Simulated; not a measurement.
The system is ZnNi3C.

```
CELL_PARAMETERS angstrom
3.76625 0.00000 0.00000
0.00000 3.76625 0.00000
0.00000 0.00000 3.76625
ATOMIC_POSITIONS crystal
Zn 0.00000 0.00000 0.00000
Ni 0.50000 0.00000 0.50000
Ni 0.50000 0.50000 0.00000
Ni 0.00000 0.50000 0.50000
C 0.50000 0.50000 0.50000
```

The cell comes from a database or a generator and needn't be the stable form of this composition.

Base run:

- Program: an electronic-structure code
- Functional: PBE
- Potentials or basis: built-in PAW
- Cutoff: 420 eV (not typed: the program's choice for these potentials)
- k mesh: 6 × 6 × 6
- Occupations: fermi-dirac, width 0.05 eV
- Spin: collinear spin, ferromagnetic start
- Starting moments: [0.0, 0.7333333333, 0.7333333333, 0.7333333333, 0.0] μB
- Fixed moment: 2.2 μB

Its results: pressure 3.6 GPa; site moments Zn +0.03; Ni +0.58; C +0.18 μB.

Problem. The run is repeated on the same cell with these changes: fixed moment from 2.2 μB to 6 μB; moments at the start from [0.0, 0.73, 0.73, 0.73, 0.0] to [0.0, 2.0, 2.0, 2.0, 0.0]. What comes out?

Solution. Pressure 27.0 GPa; site moments Zn +0.33; Ni +1.37; C +0.47 μB.

Caveats: the total moment is fixed, so each spin has its own Fermi level; the thresholds are loose for stress.

Cost: of two timed runs behind this (PBE single point; inputs of 5 atoms), the shorter took 5.6 s of wall time and the longer 6.5 s, on 2 threads of Arm Neoverse V1. Launch command: `dft run input.yaml --threads 2 --pin off --max-ram 5632MiB --backend cpu --events-out ev --progress --plain --runs-dir out`. The hosts were shared, and the program was a development build.
